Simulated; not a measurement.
The system is VCrO4.

```
Cr V O
1.0
     2.78400   -4.10400    0.00000
     2.78400    4.10400    0.00000
     0.00000    0.00000    5.97700
Cr V O
2 2 8
Direct
  0.00000 0.00000 0.50000
  0.00000 0.00000 0.00000
  0.35500 0.64500 0.75000
  0.64500 0.35500 0.25000
  0.27400 0.22400 0.25000
  0.72600 0.77600 0.75000
  0.22400 0.27400 0.75000
  0.77600 0.72600 0.25000
  0.75900 0.24100 0.47400
  0.24100 0.75900 0.97400
  0.24100 0.75900 0.52600
  0.75900 0.24100 0.02600
```

Base run:

* Program: an electronic-structure code
* Functional: PBE
* Potentials or basis: built-in PAW
* Cutoff: 420 eV (not typed: the program's choice for these potentials)
* k mesh: 6 × 6 × 5
* Occupations: fermi-dirac, width 0.05 eV
* Spin: no spin polarisation

Its results: band gap on the k mesh none (metal or under the smearing width); pressure 6.1 GPa; largest force 3.699 eV/Å.

Q: The run is repeated on the same cell with these changes: spin from no spin polarisation to collinear spin, ferrimagnetic start. What comes out?

A: Band gap on the k mesh 1.54 eV, indirect (least direct gap 1.67 eV); pressure 9.6 GPa; net moment 0.00 μB per cell; site moments Cr +2.33, -2.33; V +0.00, -0.00; O +0.00, -0.00, -0.02, +0.02 μB; largest force 3.350 eV/Å.

Caveats: forces of over 1 eV/Å show positions far from the minimum, so gaps and moduli don't describe the material at rest; semilocal functionals often make such compounds metallic where correlation or magnetic order opens a gap, which also shifts bond lengths (some runs); odd divisions of the mesh miss points on the zone boundary, where band edges often lie, so the gap on the mesh can be too wide (some runs).

A k mesh can miss the band edges.

Run times: of two timed runs behind this (PBE single point; inputs of 12 atoms), the shorter took 9.3 s of wall time and the longer 98 s, on 4 threads of Arm Neoverse N1. Launch command: `dft run input.yaml --threads 4 --pin off --max-ram 11264MiB --backend cpu --events-out ev --progress --plain --runs-dir out`. The hosts were shared with other jobs. The program was a development build.
